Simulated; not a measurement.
Crystal: Ge2Mo.

```
Mo Ge
1.0
    -1.66010    1.66010    4.09319
     1.66010   -1.66010    4.09319
     1.66010    1.66010   -4.09319
Mo Ge
1 2
Direct
  0.00000 0.00000 0.00000
  0.33833 0.33833 0.00000
  0.66167 0.66167 0.00000
```

The cell comes from a database or a generator and needn't be the stable form of this composition.

Base run:

| Quantity | Value |
| --- | --- |
| Program | unnamed code |
| Functional | PBEsol |
| Potentials or basis | all-electron LAPW, scalar-relativistic |
| Cutoff | 239 eV |
| Density cutoff | 954 eV |
| Basis error allowed | 0.002 eV/atom |
| k mesh | 11 × 11 × 11 |
| Occupations | fermi-dirac, width 0.05 eV |
| Spin | no spin polarisation |

Its results: pressure -2.3 GPa; largest force 0.062 eV/Å.

Problem. The run is repeated on the same cell with these changes: functional from PBEsol to LDA. What comes out?

Solution. Pressure -5.8 GPa; largest force 0.010 eV/Å.

LDA binds more tightly than PBEsol, so the same cell stands under less pressure.

Not every run made on this cell is shown here.

Wall times with 3 atoms in the input: LDA band structure, 30 s; PBEsol band structure, 32 s. They ran on 2 threads of Arm Neoverse V2. This isn't a like-for-like benchmark. The hosts were shared, so the times are rough. The program was a development build.
